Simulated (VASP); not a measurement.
Write the native input for VASP 6.6.1 that does the following.

```yaml
Task: single point
Functional: PBE
Potentials_or_basis: VASP PAW PBE potentials, release 64 (Bi_d, Fe, O)
Cutoff: 520 eV
k_mesh: 5 × 5 × 5
Occupations: fermi-dirac, width 0.05 eV
Spin: no spin polarisation
Hubbard_terms: Fe d U = 6 eV
Further_INCAR_settings: ALGO = Normal; EDIFF = 1e-07
```

The structure of FeBiO3 lies in POSCAR:

```
FeBiO3
1.0
    2.7938000000      1.6130011821      4.6223333333
   -2.7938000000      1.6130011821      4.6223333333
    0.0000000000     -3.2260023641      4.6223333333
Bi Fe O
2 2 6
Direct
    0.5000000000      0.5000000000      0.5000000000
    0.0000000000      0.0000000000      0.0000000000
    0.2788000000      0.2788000000      0.2788000000
    0.7788000000      0.7788000000      0.7788000000
    0.5577000000      0.1027000000      0.9767000000
    0.1027000000      0.9767000000      0.5577000000
    0.9767000000      0.5577000000      0.1027000000
    0.0577000000      0.4767000000      0.6027000000
    0.6027000000      0.0577000000      0.4767000000
    0.4767000000      0.6027000000      0.0577000000
```

These files were run (other wordings do the same):

INCAR

```
PREC     = Accurate       # precision mode
ENCUT    = 520            # plane-wave cutoff, eV
EDIFF    = 1E-7           # SCF threshold, eV
ISMEAR   = -1             # smearing method
SIGMA    = 0.05           # smearing width, eV
LREAL    = F              # projectors in reciprocal space
LASPH    = T              # aspherical terms in the spheres
NELM     = 150            # most SCF steps
ALGO     = Normal         # electronic algorithm
ISIF     = 2              # what is computed and relaxed
LWAVE    = F              # write WAVECAR
LCHARG   = T              # write CHGCAR
LMAXMIX  = 4              # l up to which the mixer works
LDAU     = T              # DFT+U
LDAUTYPE = 2            
LDAUL    = -1 2 -1        # shell
LDAUU    = 0 6 0          # U, eV
LDAUJ    = 0 0 0        
LDAUPRINT= 1            
GGA      = PE             # functional
LELF     = T              # ELF
LVHAR    = T
```

KPOINTS

```
regular mesh
0
Gamma
  5 5 5
```

Potentials or basis: VASP PAW PBE potentials, release 64 (Bi_d, Fe, O).

Run with:

```sh
$ cat potpaw_PBE.64/Bi_d/POTCAR potpaw_PBE.64/Fe/POTCAR potpaw_PBE.64/O/POTCAR > POTCAR
$ mpirun -np 1 vasp_std > vasp.out
```

It gave:

The pressure is -6.1 GPa, the largest force is 1.266 eV/Å and the band gap on the k mesh is none (metal or under the smearing width).

Caveat: spin-orbit coupling is left out, which moves the levels of the heavy elements; the run has no spin polarisation; U without spin polarisation on a metal has little footing; forces of over 1 eV/Å show positions far from the minimum, so gaps and moduli don't describe the material at rest.

Run time: 120 s on 1 thread of Intel(R) Xeon(R) 6975P-C (Granite Rapids) (shared host), peak memory 0.31 GiB.
